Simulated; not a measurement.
Crystal: TlBr.

```
Tl Br
1.0
     3.98000    0.00000    0.00000
     0.00000    3.98000    0.00000
     0.00000    0.00000    3.98000
Tl Br
1 1
Direct
  0.00000 0.00000 0.00000
  0.50000 0.50000 0.50000
```

| Item | Value |
| --- | --- |
| Program | unnamed code |
| Task | relaxation of cell and atoms |
| Functional | PBEsol |
| Potentials or basis | built-in PAW |
| Cutoff | 420 eV (not typed: the program's choice for these potentials) |
| k mesh | 7 × 7 × 7 |
| Occupations | fermi-dirac, width 0.05 eV |
| Spin | no spin polarisation |

At the start: volume 31.52 Å³/atom.

Problem. Where does the relaxation end?

Solution. It ends after 5 steps and the volume is 29.99 Å³/atom (-4.9 %); space group Pm-3m (No. 221, to 0.05 Å).

The path:
```tsv
step	energy change (eV)	largest force (eV/Å)	volume (Å³)
1	0.0000	0.0000	63.04
2	-0.0101	0.0000	61.22
3	-0.0125	0.0000	59.82
4	-0.0125	0.0000	59.97
5	-0.0120	0.0000	59.97
```

Final structure:
```
Tl Br
1.0
     3.91432    0.00000    0.00000
     0.00000    3.91432    0.00000
     0.00000    0.00000    3.91432
Tl Br
1 1
Direct
  0.00000 0.00000 0.00000
  0.50000 0.50000 0.50000
```

Caveat: the plane-wave basis is chosen anew once the cell has moved, so the energies of steps on either side of that aren't comparable; the PAW data sets come from PBE, with cores solved anew for the run's functional, which leaves a small shift of forces and pressure.

Time and hardware: the PBEsol cell relaxation behind this (2 atoms in its input) needed 6.8 s on 2 threads of Intel Xeon at 2.5 GHz (Skylake/Cascade Lake), with a peak memory of 0.34 GiB. The command was `dft run input.yaml --threads 2 --pin off --max-ram 5632MiB --backend cpu --events-out ev --progress --plain --runs-dir out`. The host was shared, and the program was a development build.
